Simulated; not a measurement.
Crystal: Al2O3.

```xyz
10
Lattice="2.3988 1.3849 4.4627 -2.3988 1.3849 4.4627 0.0000 -2.7699 4.4627" Properties=species:S:1:pos:R:3 pbc="T T T"
Al    0.0000    0.0000    9.2806
Al    0.0000    0.0000    4.1075
Al    0.0000    0.0000    6.6941
Al    0.0000    0.0000    0.0000
O    -0.6910   -1.2973    5.4640
O    -1.4690   -0.0502    7.9241
O     0.7780   -1.2471    7.9241
O    -0.7780    1.2471    5.4640
O     1.4690    0.0502    5.4640
O     0.6910    1.2973    7.9241
```

Measurements of this composition are mostly on another form, of space group No. 167.

Base run:

| Item | Value |
| --- | --- |
| Program | unnamed code |
| Functional | RPBE |
| Potentials or basis | built-in PAW |
| Cutoff | 420 eV (not typed: the program's choice for these potentials) |
| k mesh | 5 × 5 × 5 |
| Occupations | fermi-dirac, width 0.05 eV |
| Spin | no spin polarisation |

Its results: band gap on the k mesh 6.20 eV, indirect (least direct gap 6.21 eV); pressure 13.0 GPa; largest force 0.363 eV/Å.

Problem. The run is repeated on the same cell with these changes: functional from RPBE to r2SCAN; cutoff from 420 eV (not typed: the program's choice for these potentials) to 500 eV (not typed: the program's choice for these potentials). What comes out?

Solution. Band gap on the k mesh 6.94 eV, indirect (least direct gap 6.95 eV); pressure 0.8 GPa; largest force 0.043 eV/Å.

r2SCAN gives the wider gap, since meta-GGAs in the generalised Kohn-Sham scheme recover part of the derivative discontinuity.

Caveats: the PAW data sets come from PBE, with cores solved anew for the run's functional, which leaves a small shift of forces and pressure.

Wall times with 10 atoms in the input: RPBE band structure, 4.5 s; r2SCAN band structure, 12 s. They ran on 4 threads of Arm Neoverse V2. Launch command: `dft run input.yaml --threads 4 --pin off --max-ram 11264MiB --backend cpu --events-out ev --progress --plain --runs-dir out`. This isn't a like-for-like benchmark. The hosts were shared with other jobs. The program was a development build.
